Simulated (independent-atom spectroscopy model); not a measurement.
Calculated thin-foil intensities (RBEB ionisation, xraylib yields and rates) for an ideal detector. Only a fixed set of main lines is modelled (Kα, Kβ; from Sc Lℓ, Lη, Lα, Lβ1-4,6,15, Lγ1-3; from Gd Mα and Mβ, which are rough), and Siegbahn partners within 80 eV are merged at their weighted mean. Lines under 0.5 % are left out. Conditions: 200 keV beam, spectrum up to 20 keV.

Q: Which composition gives this spectrum?

| energy (keV) | relative intensity |
| --- | --- |
| 0.615 | 5.7 |
| 0.628 | 1.5 |
| 0.704 | 53.4 |
| 0.718 | 15.3 |
| 0.792 | 3.0 |
| 1.482 | 1.5 |
| 1.542 | 0.57 |
| 1.694 | 37.6 |
| 1.752 | 16.1 |
| 1.823 | 2.2 |
| 2.307 | 100.0 |
| 2.464 | 6.2 |
| 6.400 | 72.8 |
| 7.058 | 9.8 |
| 13.375 | 23.3 |
| 14.958 | 3.6 |

In this model the signal per atom, relative to the largest, is 0.968 for the peak at 6.400, 1.00 for the peak at 1.694, 0.887 for the peak at 2.307.

A. Rb₄Fe₂S₅
B. Rb₃FeS₃
C. RbFeS₂
D. RbFe₂S₃

A: D. Assignments: 0.615 Fe Lℓ, 0.628 Fe Lη, 0.704 Fe Lα1,2, 0.718 Fe Lβ1, 0.792 Fe Lβ3,4, 1.482 Rb Lℓ, 1.542 Rb Lη, 1.694 Rb Lα1,2, 1.752 Rb Lβ1, 1.823 Rb Lβ3,4, 2.307 S Kα1,2, 2.464 S Kβ1,3, 6.400 Fe Kα1,2, 7.058 Fe Kβ1,3, 13.375 Rb Kα1,2, 14.958 Rb Kβ1,3. Intensity over signal per atom gives Fe 72.8/0.968 ≈ 75, Rb 37.6/1.00 ≈ 38, S 100.0/0.887 ≈ 110, in the ratio 2 : 1 : 3.
